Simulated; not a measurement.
TiRh:

```
Rh Ti
1.0
     3.11520    0.00000    0.00000
     0.00000    3.11520    0.00000
     0.00000    0.00000    3.11520
Rh Ti
1 1
Direct
  0.00000 0.00000 0.00000
  0.50000 0.50000 0.50000
```

The cell comes from a database or a generator and needn't be the stable form of this composition.

Base run:

- Program: an electronic-structure code
- Functional: LDA
- Potentials or basis: all-electron LAPW, scalar-relativistic
- Cutoff: 262 eV (chosen from the basis error)
- Basis error allowed: 0.001 eV/atom
- k mesh: 9 × 9 × 9
- Occupations: fermi-dirac, width 0.05 eV
- Spin: no spin polarisation

Its results: pressure -13.1 GPa.

Question: The run is repeated on the same cell with these changes: functional from LDA to r2SCAN. What comes out?

Answer: Pressure -4.5 GPa.

Cost: of two timed runs behind this, the shorter took 7.4 s of wall time and the longer 11 s, on one thread of Intel Xeon 6975P-C (Granite Rapids) or Intel Xeon at 2.7 GHz. Shared hosts; development build.
